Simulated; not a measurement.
TiS2:

```
Ti S
1.0
     3.41200    0.00000    0.00000
    -1.70600    2.95488    0.00000
     0.00000    0.00000    5.69500
Ti S
1 2
Direct
  0.00000 0.00000 0.00000
  0.66667 0.33333 0.75000
  0.33333 0.66667 0.25000
```

Program: an electronic-structure code. Alike in all runs: task single point; level HSE06 form with a typed share of exact exchange; potentials or basis built-in PAW; no spin polarisation; cell as given; k mesh 5 × 5 × 3; cutoff (eV) 420; smearing fermi-dirac 0.05 eV; the mesh is coarse, so values aren't converged.

Q: Order these runs on this cell by their band gap on the k mesh, lowest first.
A. share of exact exchange 0.5
B. share of exact exchange 0.15
C. share of exact exchange 0.4
D. share of exact exchange 0.2
E. share of exact exchange 0.25

A: B (0.33 eV), D (0.50 eV), E (0.67 eV), C (1.23 eV), A (1.64 eV).

Caveats: all runs use coarse meshes; odd divisions of the mesh miss points on the zone boundary, where band edges often lie, so the gap on the mesh can be too wide.

A k mesh can miss the band edges.

Run times: 5 timed runs behind this (inputs of 3 atoms) took 23 to 27 s of wall time each (median 25 s), on 2 threads of Intel Xeon Platinum 8259CL (Skylake/Cascade Lake). The hosts were shared with other jobs. The program was a development build.
